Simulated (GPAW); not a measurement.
A run of GPAW 26.7.0 is set up as follows.

The input run.py:

```python
from ase import Atoms
from ase.dft.bandgap import bandgap
from ase.io import write
from ase.units import GPa
from gpaw import GPAW, PW, setup_paths

setup_paths.insert(0, '.')

atoms = Atoms(['S', 'O', 'C'],
              cell=[[3.2939890256, 1.9017854506, 2.0235195782],
                    [-3.2939890256, 1.9017854506, 2.0235195782],
                    [0.0, -3.8035709013, 2.0235195782]],
              scaled_positions=[[0.541004, 0.541004, 0.541004],
                                [0.991493, 0.991493, 0.991493],
                                [0.797703, 0.797703, 0.797703]],
              pbc=True)

calc = GPAW(mode=PW(600),
            xc='PBEsol',
            kpts={'size': (5, 5, 5), 'gamma': True},
            occupations={'name': 'fermi-dirac', 'width': 0.05},
            nbands=17,
            maxiter=120,
            txt='gpaw.txt')
atoms.calc = calc
energy = atoms.get_potential_energy()
forces = atoms.get_forces()
stress = atoms.get_stress()
calc.write('gs.gpw')
write('result.traj', atoms)
print(f'Energy: {energy:.6f} eV')
print('Forces (eV/A):')
print(forces.round(4))
print('Stress (GPa):', (stress / GPa).round(3))
print('Fermi level:', round(calc.get_fermi_level(), 4), 'eV')
print(f'Gap: {bandgap(calc)[0]:.4f} eV, direct: {bandgap(calc, direct=True)[0]:.4f} eV')
```

Potentials or basis: PAW data sets generated in the run's folder for this functional, pw.

Launch:

```console
$ gpaw-setup -f PBEsol C O S
$ OMP_NUM_THREADS=1 python run.py
```

Question: Estimate the band gap on the k mesh.

Answer: 4.95 eV, indirect (least direct gap 5.07 eV).

Question: Estimate the pressure.

Answer: -1.7 GPa.

Question: Predict the largest force.

Answer: 0.851 eV/Å.

Stress tensor (GPa, compression positive):
```
-1.32  0.00  0.00
 0.00 -1.32  0.00
 0.00  0.00 -2.38
```

Caveat: the cutoff is short for stress and forces, so pressures can be off by a GPa or more; an odd mesh through Γ misses points on the zone boundary, where band edges often lie.

A run of the PBEsol single point behind this (3 atoms in its input) took 8.9 s of wall time on one thread of Intel Xeon 6975P-C (Granite Rapids). The host was shared with other jobs, which can slow a run.
